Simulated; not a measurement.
Ga2O3: frozen normal mode

Computed with an electronic-structure code, DFT PBE, scalar-relativistic, plane waves, PAW. Cutoff 420 eV, Γ-centred 6×6×6 k-points, Gaussian smearing of 0.05 eV. No spin polarisation. Energies are free energies at this smearing, counted from the undisturbed cell; pressure is positive in compression.

The starting cell (relaxed at this level; this form isn't the usual structure):

```
Ga O
1.0
     2.52872    1.45996    4.54104
    -2.52872    1.45996    4.54104
     0.00000   -2.91992    4.54104
Ga O
4 6
Direct
  0.35587 0.35587 0.35587
  0.14413 0.14413 0.14413
  0.64413 0.64413 0.64413
  0.85587 0.85587 0.85587
  0.55317 0.94683 0.25000
  0.25000 0.55317 0.94683
  0.94683 0.25000 0.55317
  0.44683 0.05317 0.75000
  0.75000 0.44683 0.05317
  0.05317 0.75000 0.44683
```

A zone-centre mode of this cell is frozen in: each atom moves by x times its row below, so x is the largest displacement.
```
atom ux uy uz
 Ga1   0.000   0.000  -1.000
 Ga2   0.000   0.000   1.000
 Ga3   0.000   0.000  -1.000
 Ga4   0.000   0.000   1.000
  O5  -0.088   0.000   0.000
  O6   0.044  -0.076   0.000
  O7   0.044   0.076   0.000
  O8  -0.088   0.000   0.000
  O9   0.044  -0.076   0.000
 O10   0.044   0.076   0.000
```

```tsv
x (Å)	ΔE (meV/cell)	force along the mode (eV/Å)	pressure (GPa)	gap on the mesh (eV)
-0.2000	2089.8	21.00	5.1	1.03
-0.1000	520.8	10.43	1.3	1.91
0.0000	0.0	0.00	0.0	2.40
0.0250	32.5	-2.60	0.1	2.37
0.0500	130.1	-5.21	?	?
0.0750	?	-7.81	0.7	?
0.1250	814.2	-13.05	2.0	1.69
0.1500	1173.2	-15.68	2.9	1.48
0.1750	1598.3	-18.33	3.9	1.26
```

By symmetry 0.2000 repeats -0.2000, -0.1500 repeats 0.1500, 0.1000 repeats -0.1000, -0.0500 repeats 0.0500 in energy, with the opposite slope along the path.

(1) Give the withheld values.

Answers

(1) pressure (GPa) at x (Å) = 0.0500: 0.3; gap on the mesh (eV) at x (Å) = 0.0500: 2.29; ΔE (meV/cell) at x (Å) = 0.0750: 292.8; gap on the mesh (eV) at x (Å) = 0.0750: 2.10.

Timing: 9 of the runs behind this (PBE single point; inputs of 10 atoms) took 6.6 to 14 s of wall time each (median 9 s), on 2 threads of Arm Neoverse V2 or Intel Xeon Platinum 8259CL (Skylake/Cascade Lake). Launch command: `dft run input.yaml --threads 2 --pin off --max-ram 5120MiB --backend cpu --events-out ev --progress --plain --runs-dir out`. The hosts were shared, so the times are rough. The program was a development build.
